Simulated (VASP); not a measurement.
## AlRh under changes of volume

One of the cells (12.856 Å³/atom); the others are scaled copies at fixed shape and fractional positions:

```
Rh Al
1.0
     2.95154    0.00000    0.00000
     0.00000    2.95154    0.00000
     0.00000    0.00000    2.95154
Rh Al
1 1
Cartesian
  1.4758 1.4758 1.4758
  0.0000 0.0000 0.0000
```

The cell comes from a database or a generator and needn't be the stable form of this composition.

| Item | Value |
| --- | --- |
| Program | VASP 6.6.1 |
| Functional | LDA |
| Potentials or basis | VASP PAW LDA potentials, release 64 (Rh_pv, Al) |
| Cutoff | 520 eV |
| k mesh | 8 × 8 × 8 |
| Occupations | fermi-dirac, width 0.05 eV |
| Spin | no spin polarisation |

```csv
volume (Å³/atom),energy over the lowest point (meV/atom),pressure (GPa)
12.342,16.14,10.2
12.599,4.04,4.9
12.856,0.00,0.2
13.113,3.17,-4.1
13.371,?,?
```

Problem. What does the run at 13.371 Å³/atom give?

Solution. Energy over the lowest point 12.81 meV/atom; pressure -7.9 GPa.

Worked out: A Birch-Murnaghan fit of order 2 (a polynomial in V^(-2/3)) to the other rows has its minimum at 12.87 Å³/atom with B0 = V·E''(V) = 225 GPa. It gives 12.98 meV/atom at 13.371 Å³/atom, against the run's 12.81, and -dE/dV = -8.0 GPa, against -7.9.

Energies are extrapolated to zero smearing.

Timing: 5 timed runs behind this (LDA equation of state; inputs of 2 atoms) took 4.5 to 4.8 s of wall time each (median 4.6 s), on one MPI rank of Intel Xeon Platinum 8488C (Sapphire Rapids). Launch command: `mpirun -np 1 vasp_std > vasp.out`. The hosts were shared with other jobs, which can slow a run.
